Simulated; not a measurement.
What does this script print? It uses the DFT code, driven from Python.

`plus_u_rupbo3.py`
```python
import dft as az
import numpy as np


def count_gap(report):
    # lowest empty less highest filled band, counting bands; zero where they overlap
    return max(report.get("gap_by_band_count_ev") or 0.0, 0.0)

structure = (
    az.Lattice.of((4.000143, 0.0, 0.0), (0.0, 4.000143, 0.0), (0.0, 0.0, 4.000143))
    .atom("Ru", (0.0, 0.0, 0.0))
    .atom("Pb", (0.5, 0.5, 0.5))
    .atom("O", (0.0, 0.0, 0.5))
    .atom("O", (0.0, 0.5, 0.0))
    .atom("O", (0.5, 0.0, 0.0))
)

base = (
    structure.calculation()
    .functional("LDA")
    .basis(31 * az.Ry)
    .kpoints(length=20)
    .occupations(az.OccupationsMethod.COLD, width=0.1)
    .band_table()
)
rows = []
for u in [2.0, 4.0, 6.0, 8.0]:
    r = base.hubbard("Ru", "d", u_eff=u).run().report
    shell = r["hubbard"]["n_scf"]
    rows.append((u, count_gap(r), sum(shell) / len(shell), r["n_iterations"]))
for row in rows:
    print("; ".join(f"{name} = {round(v, 4) if isinstance(v, float) else v}" for name, v in zip(["U_eff eV", "gap by band count eV", "Ru d occupation (projector)", "iterations"], row)))
print("eigenvalues of the first occupation matrix at the last U, by spin:")
for channel in r["hubbard"]["n_eig"][0]:
    print("  ", " ".join(f"{n:.3f}" for n in channel))
```

```console
$ python plus_u_rupbo3.py
U_eff eV = 2.0; gap by band count eV = 0.0; Ru d occupation (projector) = 6.4016; iterations = 9
U_eff eV = 4.0; gap by band count eV = 0.0; Ru d occupation (projector) = 6.4348; iterations = 9
U_eff eV = 6.0; gap by band count eV = 0.0; Ru d occupation (projector) = 6.4691; iterations = 9
U_eff eV = 8.0; gap by band count eV = 0.0; Ru d occupation (projector) = 6.5033; iterations = 9
eigenvalues of the first occupation matrix at the last U, by spin:
   0.313 0.313 0.875 0.875 0.875
```

Reading the output:
- The run is spin-unpolarised.
- For a metal this k-point mesh is coarse: on a finer one energies can move by several to tens of meV an atom and pressures by half a GPa or more, differences at one mesh by less.
- A gap by band count of zero or less means overlapping bands, a metal.
- A Hubbard U without spin forces both spins into the same orbitals, which can open a gap or pick a state that a spin-polarised run wouldn't.
- This cell is a computed structure, which may not be the phase found in nature.
- Levels are Kohn-Sham eigenvalues on this mesh, without spin-orbit coupling.
- Shell occupations and the effect of U depend on the projectors; a run with no .spin step is spin-unpolarised, and each U may end in a state that isn't the lowest.
- Wall time of the script: 8.2 s on 1 thread of Arm Neoverse V1, with other jobs on the host, peak memory 0.4 GiB.
